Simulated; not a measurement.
## Zr2O: moving O off its site

Zr2O, Pn-3m, a = 4.800 Å. The structure is a Materials Project entry; whether it is the stable form wasn't checked. The program: PBEsol, PAW, 420 eV, Γ-centred 10×10×10 mesh on 6 atoms, Gaussian smearing 0.15 eV; no spin polarisation.

```xyz
6
Lattice="4.8003 0.0000 0.0000 0.0000 4.8003 0.0000 0.0000 0.0000 4.8003" Properties=species:S:1:pos:R:3 pbc="T T T"
Zr    1.2001    1.2001    3.6002
Zr    3.6002    1.2001    1.2001
Zr    1.2001    3.6002    1.2001
Zr    3.6002    3.6002    3.6002
O     0.0000    0.0000    0.0000
O     2.4001    2.4001    2.4001
```

Atom 5 (O) moves by x along the unit vector (0.577, 0.577, -0.577), with its periodic images; all else is held. y is the free energy of the cell over the start, F the force along the path summed over the moved atoms.

| x (Å) | y (meV) | F (eV/Å) |
| --- | --- | --- |
| -0.300 | 289.9 | 1.42 |
| -0.240 | 205.9 | 1.36 |
| -0.180 | ? | ? |
| -0.060 | 17.4 | 0.55 |
| 0.000 | 0.0 | 0.00 |
| 0.120 | 94.0 | -1.73 |
| 0.240 | 465.5 | -4.73 |
| 0.300 | 813.0 | -6.95 |

**Question.** Fit y = c2 x² + c3 x³ + c4 x⁴ to the energies of the other rows, give the force constant, and predict energy and force of the missing row.

**Answer.** Least squares on the rows shown. y = 5286.6 x² + 9624.5 x³ + 9347.6 x⁴. The force constant is 2 c2 = 10.6 eV/Å² (for all images moving together, not for a lone atom). The force −dy/dx at the missing row is 1.19 eV/Å (computed 1.21). At x = -0.180 the fit asked for gives 125.0 meV. The run gave 128.2 meV, so the fit is 3.2 meV too low, within twice the rms miss on the fitted rows (2.1 meV).

Cost: 8 runs of about 4.5 core-minutes in all, on Intel Xeon Processor @ 2.70GHz (shared hosts).

The oxygen sits in a well that is strongly lopsided: a displacement of 0.300 Å costs 813.0 meV in the positive direction but only 289.9 meV in the negative one. The coordinates explain this. Oxygen is surrounded by a tetrahedron of Zr, and positive x pushes it straight at one Zr, where short-range repulsion rises steeply. Negative x takes it towards the opposite face, so that three Zr–O contacts shorten, each much more gently. A tetrahedral site has no inversion centre, so the large cubic term is allowed by symmetry and isn't a fitting artefact. The same site symmetry makes the harmonic force constant equal in all directions, although the anharmonic part is not.

Oxygen is therefore held at its site against this sublattice shift, but that doesn't establish dynamical stability, since Zr motions and cooperative tilts of the linked tetrahedra weren't probed. Such tilts may well be soft in this open, cuprite-type framework, whose linear metal coordination is typical of late d¹⁰ cations rather than of electron-rich, low-valent Zr.
